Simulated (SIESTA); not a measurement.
Runs of SIESTA 5.4.2 on BaBrF. Symmetry: P4/nmm, No. 129, tetragonal system. The conventional cell has a = 4.508 Å, b = 4.508 Å, c = 7.441 Å, α = 90.00°, β = 90.00°, γ = 90.00°. Around Ba (site symmetry 4mm) lie 4 F at 2.67 Å. Br (site symmetry 4mm) has 5 Ba at 3.40 to 3.41 Å and 4 F at 3.45 Å and 4 Br at 3.89 Å as nearest neighbours. Around F (site symmetry -4m2) lie 4 Ba at 2.67 Å. 

```csv
task,level,potentials or basis,k mesh,gap on the mesh (eV),pressure (GPa),largest force (eV/Å)
band structure,PBEsol,"PseudoDojo 0.4 standard (PBEsol files), DZP (energy shift 0.003 Ry; two zetas on semicore shells; d shell added on Ba)",6 × 6 × 4,5.08,-0.8,0.03
band structure,vdW-DF-cx,"PseudoDojo 0.4 standard (PBE files), DZP (energy shift 0.003 Ry; two zetas on semicore shells; d shell added on Ba)",6 × 6 × 4,(c),-0.2,0.07
band structure,LDA,"PseudoDojo 0.4 standard (LDA files), DZP (energy shift 0.003 Ry; two zetas on semicore shells; d shell added on Ba)",6 × 6 × 4,(b),-3.0,0.15
single point,PBEsol,"PseudoDojo 0.4 standard (PBEsol files), DZP (energy shift 0.003 Ry; two zetas on semicore shells; d shell added on Ba)",6 × 6 × 4,5.08,-0.8,0.03
band structure,BLYP,"PseudoDojo 0.4 standard (PBE files), DZP (energy shift 0.003 Ry; two zetas on semicore shells; d shell added on Ba)",6 × 6 × 4,5.20,4.5,(a)
band structure,AM05,"PseudoDojo 0.4 standard (PBEsol files), DZP (energy shift 0.003 Ry; two zetas on semicore shells; d shell added on Ba)",6 × 6 × 4,5.13,0.5,0.15
```

Alike in all rows: no spin polarisation; cell as given; smearing fermi-dirac 0.05 eV; grid cutoff 800 Ry; energy shift 0.003 Ry.

**Question.** Fill in the values left out.

**Answer.** (a) 0.20; (b) 4.99; (c) 5.15.

Caveats: this set's barium file shifts pressures by up to 1 GPa against other sets; spin-orbit coupling is left out, which moves the levels of the heavy elements; the basis of atomic orbitals isn't converged, which shifts pressures, moduli and gaps; the potentials were made for another functional, which shifts forces and pressure (some runs).

A k mesh can miss the band edges, and the runs leave out spin-orbit coupling on Ba, Br.

Wall times with 6 atoms in the input: LDA band structure, 72 s; PBEsol band structure, 77 s; PBEsol single point, 84 s; BLYP band structure, 2 min; AM05 band structure, 3.6 min; vdW-DF-cx band structure, 4.3 min. They ran on one thread of AMD EPYC 7R43 (Zen 3) or Intel Xeon 6975P-C (Granite Rapids). Launch command of the longest: `siesta < BaBrF.fdf > BaBrF.out 2>&1`. Each time covers all that its run computed. The hosts were shared with other jobs, which can slow a run.
